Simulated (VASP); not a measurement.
# Al2O3 (R-3) in VASP: notebook, part 2 of 2

VASP 6.6.1.

### Step 3. Relaxation of cell and atoms, PBE

INCAR reads:

```
  PREC = Accurate
  ENCUT = 680
  EDIFF = 1E-6
  ISMEAR = -1
  SIGMA = 0.05
  LREAL = F
  LASPH = T
  NELM = 80
  ALGO = Normal
  ISIF = 3
  LWAVE = F
  LCHARG = F
  GGA = PE
  IBRION = 2
  NSW = 60
  EDIFFG = -0.005
```

KPOINTS reads:

```
regular mesh
0
Gamma
  7 7 7
```

POSCAR reads:

```
Al2O3
1.0
    2.3988000139      1.3849478338      4.4627087000
   -2.3988000139      1.3849478338      4.4627087000
    0.0000000000     -2.7698956675      4.4627087000
Al O
4 6
Direct
    0.6931981500      0.6931981500      0.6931981500
    0.3068018500      0.3068018500      0.3068018500
    0.5000000000      0.5000000000      0.5000000000
    0.0000000000      0.0000000000      0.0000000000
    0.1079725200      0.3960377100      0.7203614700
    0.2796385300      0.8920274800      0.6039622900
    0.6039622900      0.2796385300      0.8920274800
    0.3960377100      0.7203614700      0.1079725200
    0.7203614700      0.1079725200      0.3960377100
    0.8920274800      0.6039622900      0.2796385300
```

Potentials or basis: VASP PAW PBE potentials, release 64 (Al_GW, O_GW).

The run is started by

```
$ cat potpaw_PBE.64/Al_GW/POTCAR potpaw_PBE.64/O_GW/POTCAR > POTCAR
$ mpirun -np 1 vasp_std > vasp.out
```

OUTCAR:

```text
PREC = Accurate
   ENCUT = 680
   EDIFF = 1E-6
   ISMEAR = -1
   LREAL = F
   LASPH = T
   NELM = 80
   ISIF = 3
   GGA = PE
   IBRION = 2
   NSW = 60
   EDIFFG = -0.005

 ion  position               nearest neighbor table
   1  0.693  0.693  0.693-   5 1.83   8 1.83   9 1.83  10 2.00   6 2.00   7 2.00
   2  0.307  0.307  0.307-  10 1.83   7 1.83   6 1.83   5 2.00   9 2.00   8 2.00
   3  0.500  0.500  0.500-   7 1.92   8 1.92   6 1.92   9 1.92   5 1.92  10 1.92
   4  0.000  0.000  0.000-   7 1.91   8 1.91   6 1.91   9 1.91   5 1.91  10 1.91
   5  0.108  0.396  0.720-   1 1.83   4 1.91   3 1.92   2 2.00
   6  0.280  0.892  0.604-   2 1.83   4 1.91   3 1.92   1 2.00
   7  0.604  0.280  0.892-   2 1.83   4 1.91   3 1.92   1 2.00
   8  0.396  0.720  0.108-   1 1.83   4 1.91   3 1.92   2 2.00
   9  0.720  0.108  0.396-   1 1.83   4 1.91   3 1.92   2 2.00
  10  0.892  0.604  0.280-   2 1.83   4 1.91   3 1.92   1 2.00

  LATTYP: Found a trigonal (rhomboedric) cell.
 ALAT       =     5.2524366679
 COS(alpha) =     0.5828459811

  Lattice vectors:

 A1 = (   2.3988000139,   1.3849478338,   4.4627087000)
 A2 = (  -2.3988000139,   1.3849478338,   4.4627087000)
 A3 = (   0.0000000000,  -2.7698956675,   4.4627087000)

Analysis of symmetry for initial positions (statically):
=====================================================================
 Subroutine PRICEL returns:
 Original cell was already a primitive cell.

 Routine SETGRP: Setting up the symmetry group for a
 trigonal (rhombohedral) supercell.

 Subroutine GETGRP returns: Found  6 space group operations
 (whereof  6 operations were pure point group operations)
 out of a pool of 12 trial point group operations.

The static configuration has the point symmetry S_6 .

Analysis of symmetry for dynamics (positions and initial velocities):
=====================================================================
 Subroutine PRICEL returns:
 Original cell was already a primitive cell.

 Routine SETGRP: Setting up the symmetry group for a
 trigonal (rhombohedral) supercell.
[... 166 lines left out ...]
  ext. energy  EPLUGINS =         0.00000000
  ---------------------------------------------------
  free energy    TOTEN  =       -74.33651143 eV

  energy without entropy =      -74.33651143  energy(sigma->0) =      -74.33651143

------------------------ aborting loop because EDIFF is reached ----------------------------------------

  FORCE on cell =-STRESS in cart. coord.  units (eV):
  Direction    XX          YY          ZZ          XY          YZ          ZX
  --------------------------------------------------------------------------------------
  -------------------------------------------------------------------------------------
  Total        3.9779150      3.9779150      3.8447067      0.0000008      0.0000000      0.0000000
  in kB       71.6454869     71.6454869     69.2462955      0.0000153      0.0000000      0.0000000
  external PRESSURE =      70.8457564 kB  Pullay stress =       0.0000000 kB
[... 113 lines left out ...]
  FREE ENERGIE OF THE ION-ELECTRON SYSTEM (eV)
  ---------------------------------------------------
  free  energy   TOTEN  =       -74.3945675916 eV

  energy  without entropy=      -74.3945675915  energy(sigma->0) =      -74.39456759

[... ionic steps 4 to 9 ...]

--------------------------------------- Ionic step       10  -------------------------------------------

 number of electron      47.9999998 magnetization

------------------------ aborting loop because EDIFF is reached ----------------------------------------
[... 83 lines left out ...]
--------------------------------------- Ionic step       12  -------------------------------------------

 number of electron      47.9999998 magnetization

 Free energy of the ion-electron system (eV)
  ---------------------------------------------------
  ext. energy  EPLUGINS =         0.00000000
  ---------------------------------------------------
  free energy    TOTEN  =       -74.39654750 eV

  energy without entropy =      -74.39654750  energy(sigma->0) =      -74.39654750

 E-fermi :   5.3329     XC(G=0): -11.1890

 val. band max:        4.2012067424   @ k =   0.1429   0.1429   0.1429
 cond. band min:       9.9131441040   @ k =   0.0000   0.0000   0.0000
 fundamental gap:      5.7119373616
 Fermi energy:         5.3329030400

 k-point     1 :       0.0000    0.0000    0.0000
  band No.  band energies     occupation
      1     -14.8035      2.00000
      2     -12.5423      2.00000
      3     -12.2104      2.00000
      4     -12.2104      2.00000
      5     -12.1950      2.00000
      6     -12.1950      2.00000
[... 781 lines left out ...]
     29      15.4550      0.00000
     30      15.7262      0.00000

 [... further k-points ...]

------------------------ aborting loop because EDIFF is reached ----------------------------------------

  FORCE on cell =-STRESS in cart. coord.  units (eV):
  Direction    XX          YY          ZZ          XY          YZ          ZX
  --------------------------------------------------------------------------------------
  -------------------------------------------------------------------------------------
  Total       -0.0173631     -0.0173631      0.0137517      0.0000006      0.0000000      0.0000000
  in kB       -0.3032207     -0.3032207      0.2401533      0.0000113      0.0000000      0.0000000
  external PRESSURE =      -0.1220960 kB  Pullay stress =       0.0000000 kB
[... 25 lines left out ...]
  FREE ENERGIE OF THE ION-ELECTRON SYSTEM (eV)
  ---------------------------------------------------
  free  energy   TOTEN  =       -74.3965475001 eV

  energy  without entropy=      -74.3965475001  energy(sigma->0) =      -74.39654750

 reached required accuracy - stopping structural energy minimisation
```

OSZICAR:

```text
N       E                     dE             d eps       ncg     rms          rms(c)
DAV:   1     0.598914662581E+03    0.59891E+03   -0.28468E+04  3736   0.194E+03
DAV:   2    -0.243389436503E+02   -0.62325E+03   -0.57333E+03  4976   0.837E+02
DAV:   3    -0.811812520314E+02   -0.56842E+02   -0.56484E+02  5256   0.206E+02
DAV:   4    -0.824978718928E+02   -0.13166E+01   -0.13134E+01  5160   0.342E+01
[... 78 lines left out ...]
DAV:   2    -0.743965348485E+02    0.14337E-06   -0.47309E-06  3820   0.206E-02
  11 F= -.74396535E+02 E0= -.74396535E+02  d E =-.480557E-04
       N       E                     dE             d eps       ncg     rms          rms(c)
DAV:   1    -0.743965704900E+02   -0.35498E-04   -0.23963E-03  5454   0.638E-01    0.372E-02
DAV:   2    -0.743965484520E+02    0.22038E-04   -0.11415E-04  5754   0.130E-01    0.834E-03
DAV:   3    -0.743965475001E+02    0.95191E-06   -0.38767E-06  3614   0.187E-02
  12 F= -.74396548E+02 E0= -.74396548E+02  d E =-.126516E-04
```

CONTCAR:

```text
Al2O3
   1.00000000000000
     2.4219157263947508    1.3982936418873753    4.5151404325629843
    -2.4219156789842202    1.3982937240048237    4.5151404325629843
    -0.0000000474105313   -2.7965873657900580    4.5151404325626192
  Al              O
     4     6
Direct
     0.6932455829940714    0.6932455829940714    0.6932455829940714
     0.3067544170059288    0.3067544170059288    0.3067544170059288
     0.5000000000000000    0.5000000000000000    0.5000000000000000
     0.0000000000000000    0.0000000000000000    0.0000000000000000
     0.1078163845095651    0.3961755027670292    0.7203932591974156
     0.2796067408025842    0.8921836154904347    0.6038244972329710
     0.6038244972329707    0.2796067408025842    0.8921836154904350
     0.3961755027670293    0.7203932591974158    0.1078163845095648
     0.7203932591974158    0.1078163845095652    0.3961755027670290
     0.8921836154904348    0.6038244972329708    0.2796067408025844

  0.00000000E+00  0.00000000E+00  0.00000000E+00
  0.00000000E+00  0.00000000E+00  0.00000000E+00
  0.00000000E+00  0.00000000E+00  0.00000000E+00
  0.00000000E+00  0.00000000E+00  0.00000000E+00
  0.00000000E+00  0.00000000E+00  0.00000000E+00
  0.00000000E+00  0.00000000E+00  0.00000000E+00
  0.00000000E+00  0.00000000E+00  0.00000000E+00
  0.00000000E+00  0.00000000E+00  0.00000000E+00
  0.00000000E+00  0.00000000E+00  0.00000000E+00
  0.00000000E+00  0.00000000E+00  0.00000000E+00
```

It took 15 min on 1 thread of Intel Xeon 6975P-C (Granite Rapids), shared host; peak memory 0.47 GiB.

What came out:

| Quantity | Value |
| --- | --- |
| Free energy | -74.3965 eV |
| Relaxed volume | 9.17 Å³/atom |
| Relaxed cell | a = 5.311 Å, b = 5.311 Å, c = 5.311 Å, α = 54.26°, β = 54.26°, γ = 54.26° |
| Space group after relaxing (to 0.05 Å) | R-3 (No. 148) |
| Energy gained by relaxing | 6.0 meV/atom |
| Ionic steps | 12 |
| Pressure after relaxing | 0.0 GPa |
| Largest force after relaxing | 0.004 eV/Å |
| Band gap on the k mesh | 5.71 eV, indirect (least direct gap 5.73 eV) |

Forces in eV/Å, atoms in the order of the input:
```
Al   0.000  0.000  0.000
Al   0.000  0.000  0.000
Al   0.000  0.000  0.000
Al   0.000  0.000  0.000
O   -0.003 -0.002 -0.001
O   -0.003  0.002  0.001
O    0.000 -0.004  0.001
O    0.000  0.004 -0.001
O    0.003 -0.002 -0.001
O    0.003  0.002  0.001
```

Step by step:
```tsv
step	energy change (eV)	largest force (eV/Å)	pressure (GPa)	volume (Å³)
1	0.0000	0.2203	7.08	88.96
2	-0.0010	0.3889	-6.02	94.12
3	-0.0581	0.1027	0.16	91.50
4	-0.0580	0.0964	0.27	91.44
5	-0.0598	0.0234	0.11	91.63
6	-0.0598	0.0264	0.13	91.66
7	-0.0600	0.0205	-0.10	91.77
8	-0.0600	0.0205	-0.07	91.76
9	-0.0600	0.0114	0.01	91.72
10	-0.0600	0.0079	0.07	91.71
11	-0.0600	0.0088	0.06	91.72
12	-0.0600	0.0041	-0.01	91.74
```

Final structure:
```xyz
10
Lattice="2.4219 1.3983 4.5151 -2.4219 1.3983 4.5151 0.0000 -2.7966 4.5151" Properties=species:S:1:pos:R:3 pbc="T T T"
Al    0.0000    0.0000    9.3903
Al    0.0000    0.0000    4.1551
Al    0.0000    0.0000    6.7727
Al    0.0000    0.0000    0.0000
O    -0.6984   -1.3099    5.5283
O    -1.4836   -0.0501    8.0172
O     0.7852   -1.2598    8.0172
O    -0.7852    1.2598    5.5283
O     1.4836    0.0501    5.5283
O     0.6984    1.3099    8.0172
```

Caveat: an odd mesh through Γ misses points on the zone boundary, where band edges often lie.
